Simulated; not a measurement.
## Random displacements in SiO2

All numbers below come from DFT r2SCAN, scalar-relativistic, plane waves, PAW. Cutoff 500 eV, Γ-centred 6×6×4 k-points, Gaussian smearing of 0.05 eV. No spin polarisation. Energies are free energies at this smearing, counted from the undisturbed cell; pressure is positive in compression.

Reference structure (relaxed at this level):

```yaml
crystal:
  lattice:
    - [4.92497, 0.00000, 0.00000]
    - [-2.46248, 4.26515, 0.00000]
    - [0.00000, 0.00000, 5.41747]
  atoms:
    - { symbol: Si, position: [0.46935, 0.00000, 0.33333] }
    - { symbol: Si, position: [0.00000, 0.46935, 0.66667] }
    - { symbol: Si, position: [0.53065, 0.53065, 0.00000] }
    - { symbol: O, position: [0.41339, 0.26840, 0.21493] }
    - { symbol: O, position: [0.73160, 0.14499, 0.54827] }
    - { symbol: O, position: [0.85501, 0.58661, 0.88160] }
    - { symbol: O, position: [0.26840, 0.41339, 0.78507] }
    - { symbol: O, position: [0.14499, 0.73160, 0.45173] }
    - { symbol: O, position: [0.58661, 0.85501, 0.11840] }
```

The atoms are displaced (Å, in the unstrained cell):

```
atom ux uy uz
 Si1  -0.003   0.042   0.004
 Si2   0.049  -0.006   0.020
 Si3   0.018   0.017  -0.022
  O4  -0.016  -0.058   0.031
  O5  -0.027  -0.025   0.011
  O6  -0.026   0.012  -0.030
  O7   0.001   0.043  -0.017
  O8  -0.029  -0.027  -0.039
  O9   0.032   0.003   0.042
```

Strain (Voigt, engineering shear): (-0.0015, 0.0011, -0.0049, -0.0022, -0.0122, -0.0505).

Question: What are the energy change, the stress and the forces?

Answer: ΔE = 53.9 meV/atom; stress (xx, yy, zz, yz, xz, xy; compression positive) (8.16, -3.88, 0.57, 1.75, 7.34, 3.45) GPa; gap on the mesh 6.45 eV.
| atom | Fx (eV/Å) | Fy | Fz |
| --- | --- | --- | --- |
| Si1 | -0.23 | -2.87 | -1.33 |
| Si2 | -3.32 | 1.01 | -1.72 |
| Si3 | -0.55 | 0.06 | 3.34 |
| O4 | -0.80 | 2.51 | -2.28 |
| O5 | 1.56 | 1.33 | 2.07 |
| O6 | 2.07 | -0.21 | -0.76 |
| O7 | 0.99 | -0.69 | 0.36 |
| O8 | 0.21 | -0.58 | 0.74 |
| O9 | 0.08 | -0.56 | -0.43 |

Cost: 1 run of about 1.1 core-minutes, on Intel Xeon Processor @ 2.70GHz (shared hosts).